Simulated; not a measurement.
# CaPb$_{3}$: what symmetry allows forces and stress to be

```
Ca Pb
1.0
     4.89100    0.00000    0.00000
     0.00000    4.89100    0.00000
     0.00000    0.00000    4.89100
Ca Pb
1 3
Direct
  0.00000 0.00000 0.00000
  0.00000 0.50000 0.50000
  0.50000 0.07667 0.50000
  0.50000 0.50000 0.00000
```

Method: DFT PBEsol, scalar-relativistic, plane waves, PAW.

Cutoff 420 eV; k points 8×8×8 on the computed 4-atom cell (Γ-centred); Gaussian smearing, width 0.10 eV; no spin polarisation.

This distorted cell has space group P4mm, with 8 operations.

**Question.** Without a calculation: in which directions can each atom feel a force?

**Answer.** A force must be left unchanged by every operation that keeps its atom in place, so it lies in the space that those operations leave fixed. Atoms that the group maps onto each other feel forces of one size.
| atom | site symmetry | operations at the site | equivalent to atom | allowed force (Cartesian) |
| --- | --- | --- | --- | --- |
| Ca1 | 4mm | 8 | 1 | along (0.00, 1.00, 0.00) |
| Pb2 | 2mm. | 4 | 2 | along (0.00, 1.00, 0.00) |
| Pb3 | 4mm | 8 | 3 | along (0.00, 1.00, 0.00) |
| Pb4 | 2mm. | 4 | 2 | along (0.00, 1.00, 0.00) |

That leaves 3 independent force components of 12, tied by 1 condition that the forces sum to zero, so 2 remain. A relaxation in this cell that keeps the symmetry moves the atoms in these directions alone.

**Question.** And the stress tensor?

**Answer.** It must be invariant under the point group, which leaves 2 independent components: yz, xz, xy vanish; xx = zz.

**Question.** Do the computed values obey this?

**Answer.** Yes. Forces (eV/Å):
```
Ca1  0.000 -0.081  0.000
Pb2  0.000  0.363  0.000
Pb3  0.000 -0.646  0.000
Pb4  0.000  0.363  0.000
```

Stress (GPa, compression positive, xx yy zz yz xz xy): 0.14 0.64 0.14 0.00 0.00 0.00. The program imposes the same operations on density, forces and stress, so this confirms the analysis and is no independent test of the calculation.

Spin–orbit coupling is left out, which can shift energies with elements as heavy as these.

Timing: the PBEsol single point behind this (4 atoms in its input) took 14 s of wall time on one thread (processor not recorded). The program was a development build.
